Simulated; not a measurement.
# Step by step: YIn, atoms shaken at random, then relaxed in the fixed cell

Theory: DFT, LDA, PAW with the program's default frozen-core files, scalar-relativistic.

Command: `dft run input.yaml --threads 1 --pin off --max-ram 2048MiB --backend cpu --events-out ev --progress --plain --runs-dir out` The run took about 66 s on 1 thread of a shared machine.

```yaml
crystal:
  lattice:
    - [3.7594189, 0.0, 0.0]
    - [0.0, 3.7594189, 0.0]
    - [0.0, 0.0, 3.7594189]
  atoms:
    - { symbol: "Y", position: [0.53748156, 0.52845589, 0.52065731] }
    - { symbol: In, position: [-0.02924681, 0.00221747, 0.02228512] }
kpoints:
  mp_grid: { grid: [6, 6, 6] }
scf:
  occupations: { method: fermi_dirac, width: 0.05 }
hamiltonian:
  xc: lda
  pseudopotentials: { kind: paw }
output:
  forces: true
  stress: true
  efg: { contact_densities: true }
  write_density: true
  write_potential: true
  elf: true
  volumetric_format: npy
relax:
  f_tol: 0.01
  max_steps: 80
```

Spin–orbit coupling is left out, though it moves levels of the heavy atoms by tenths of an eV or more.

Structure from Materials Project entry mp-22704 (possibly hypothetical). The listed cell was then made from it by scaling, straining or moving an atom.

The cutoff is 420 eV; energies and pressures of the walk include the program's estimate of the Pulay term. The PAW files were made with PBE; their cores are remade for this functional.

Each frame lists Cartesian positions (Å) and forces (eV/Å). Free energies count from the first step, -9203.7399 eV.

Step 1: E = 0.0 meV

```
Y     2.0206    1.9867    1.9574    -0.646  -0.277   0.017
In   -0.1100    0.0083    0.0838     0.646   0.277  -0.017
```

Step 2: E = -90.5 meV

```
Y     1.8893    1.9361    1.9605     0.028   0.006   0.000
In    0.0214    0.0589    0.0807    -0.028  -0.006   0.000
```

Step 3: E = -90.5 meV

(1) How does the relaxation end?

Answers

(1) It converges, with a = 3.759 Å, b = 3.759 Å, c = 3.759 Å, α = 90.00°, β = 90.00°, γ = 90.00° (conventional cell, space group Pm-3m). The last solve (at the final positions) gives E = -90.7 meV:
```
Y     1.8950    1.9373    1.9604     0.001   0.000   0.000
In    0.0157    0.0578    0.0807    -0.001   0.000   0.000
```
